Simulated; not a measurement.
TiAu:

```
Au Ti
1.0
     2.98648    0.00000    0.00000
    -1.49324    2.58636    0.00000
     0.00000    0.00000    4.55402
Au Ti
1 1
Direct
  0.33333 0.66667 0.50000
  0.00000 0.00000 0.00000
```

Measurements of this composition are mostly on another form, of space group No. 51.

- Program: an electronic-structure code
- Task: single point
- Functional: PBE
- Potentials or basis: built-in PAW
- Cutoff: 420 eV (not typed: the program's choice for these potentials)
- k mesh: 10 × 10 × 6
- Occupations: fermi-dirac, width 0.05 eV
- Spin: no spin polarisation

On this cell: pressure -1.1 GPa; largest force under 0.003 eV/Å; band gap on the k mesh none (metal or under the smearing width).

The same run follows on a disturbed copy (atoms moved at random, drawn with an rms of 0.05 Å):

```
Au Ti
1.0
     2.98648    0.00000    0.00000
    -1.49324    2.58636    0.00000
     0.00000    0.00000    4.55402
Au Ti
1 1
Direct
  0.32064 0.65722 0.50385
  0.01452 0.01342 0.99395
```

Task: What does the disturbed cell give?

Result: The energy (extrapolated to zero smearing) moves by +6.1 meV/atom; pressure -0.9 GPa; largest force 0.304 eV/Å; band gap on the k mesh none (metal or under the smearing width).

Forces on the atoms (eV/Å):
```
Au   0.093  0.131 -0.258
Ti  -0.093 -0.131  0.258
```

Stress tensor (GPa, compression positive):
```
-1.67 -0.68 -0.07
-0.68 -0.05 -0.12
-0.07 -0.12 -1.01
```

Timing: of two timed runs behind this (PBE single point; inputs of 2 atoms), the shorter took 0.85 s of wall time and the longer 3.7 s, on 2 threads of Intel Xeon 6975P-C (Granite Rapids). Launch command: `dft run input.yaml --threads 2 --pin off --max-ram 5120MiB --backend cpu --events-out ev --progress --plain --runs-dir out`. The hosts were shared with other jobs. The program was a development build.
